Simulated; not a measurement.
**Ag: Au on the Ag sites**

These are results of DFT PBEsol, scalar-relativistic, plane waves, PAW, not measurements. Run with 420 eV cutoff, 10×10×8 k-mesh, Gaussian smearing of 0.10 eV, no spin polarisation.

Starting point, cell and atoms relaxed:

```
Ag
1.0
     4.04619   -2.02177    2.02177
     2.02310   -4.05079   -2.02902
     4.05694    2.03252   -2.03252
Ag
6
Cartesian
  4.0516 -2.0212 -2.0320
  4.0462 -4.0484 -0.0048
  6.0747 -2.0188 -0.0078
  2.0231 -2.0242 -0.0024
  4.0516 0.0054 -0.0054
  0.0000 0.0000 0.0000
```

Au takes some of the 6 Ag sites (atoms counted from 1 in the order above); cell and atoms are relaxed within the symmetry of each ordered start. The mixing energy is per mixed site over the two end members in this structure and cell, which needn't be the stable phases, so a gain doesn't show that the mixture is stable. These are small ordered cells, not random alloys.

Spin–orbit coupling is left out, which can shift energies with elements as heavy as these.

Q: Give the relaxed cell with Au on sites 1 4 5.

A:
```xyz
6
Lattice="4.0640 -2.0321 2.0321 2.0320 -4.0676 -2.0355 4.0645 2.0326 -2.0326" Properties=species:S:1:pos:R:3 pbc="T T T"
Au    4.0642   -2.0340   -2.0346
Ag    4.0640   -4.0694   -0.0051
Ag    6.0962   -2.0330   -0.0014
Au    2.0320   -2.0332   -0.0011
Au    4.0642    0.0002   -0.0003
Ag    0.0000    0.0029    0.0029
```
Mixing energy -52.7 meV/site, space group C2/m (12).

Cost: 6 runs of about 22 core-minutes in all, on Intel Xeon Platinum 8375C (Ice Lake) (shared hosts).